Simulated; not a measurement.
Runs of the program on ScGa3. It takes space group Pm-3m (No. 221, cubic). Conventional cell: a = 4.095 Å, b = 4.095 Å, c = 4.095 Å, α = 90.00°, β = 90.00°, γ = 90.00°. Around Ga (site symmetry 4/mmm) lie 8 Ga at 2.90 Å and 4 Sc at 2.90 Å. Sc (site symmetry m-3m) is surrounded by 12 Ga at 2.90 Å.

| task | level | cell | k mesh | cutoff (eV) | mesh quality | gap on the mesh (eV) | pressure (GPa) | relaxed volume (Å³/atom) |
| --- | --- | --- | --- | --- | --- | --- | --- | --- |
| single point | PBEsol | as given | 7 × 7 × 7 | 420 | not flagged | none | -2.6 | - |
| relaxation of cell and atoms | BLYP+D3(BJ) | relaxed | 7 × 7 × 7 | 420 | not flagged | none | 0.0 | (a) |
| relaxation of cell and atoms | r2SCAN | relaxed | 7 × 7 × 7 | 500 | not flagged | none | 0.0 | 16.87 |
| single point | PBEsol0 | as given | 4 × 4 × 4 | 420 | coarse | none | - | - |

Alike in all rows: potentials or basis built-in PAW; no spin polarisation; smearing fermi-dirac 0.05 eV.

**Question.** Estimate the missing entries.

**Answer.** (a) 16.59.

Caveats: some runs use coarse meshes; the PAW data sets come from PBE, with cores solved anew for the run's functional, which leaves a small shift of forces and pressure; the plane-wave basis is chosen anew once the cell has moved, so the energies of steps on either side of that aren't comparable (some runs); the potentials were made for another functional, which shifts forces and pressure (some runs); pairwise dispersion overbinds metals, which lowers pressure and volume (some runs).

A k mesh can miss the band edges, and the runs leave out spin-orbit coupling on Ga.

A gap of «none» marks a metal or a gap under the smearing width.

Not every run made on this cell is shown here.

Wall time of the runs with 4 atoms in the input: PBEsol single point, 2.2 s; BLYP+D3(BJ) cell relaxation, 3.3 s; r2SCAN cell relaxation, 5.8 s; PBEsol0 single point, 24 s. They ran on 2 threads of various AMD EPYC, Arm Neoverse and Intel Xeon processors. Launch command: `dft run input.yaml --threads 2 --pin off --max-ram 5632MiB --backend cpu --events-out ev --progress --plain --runs-dir out`. The times give a sense of scale, and aren't a controlled comparison. The hosts were shared, so the times are rough. The program was a development build.
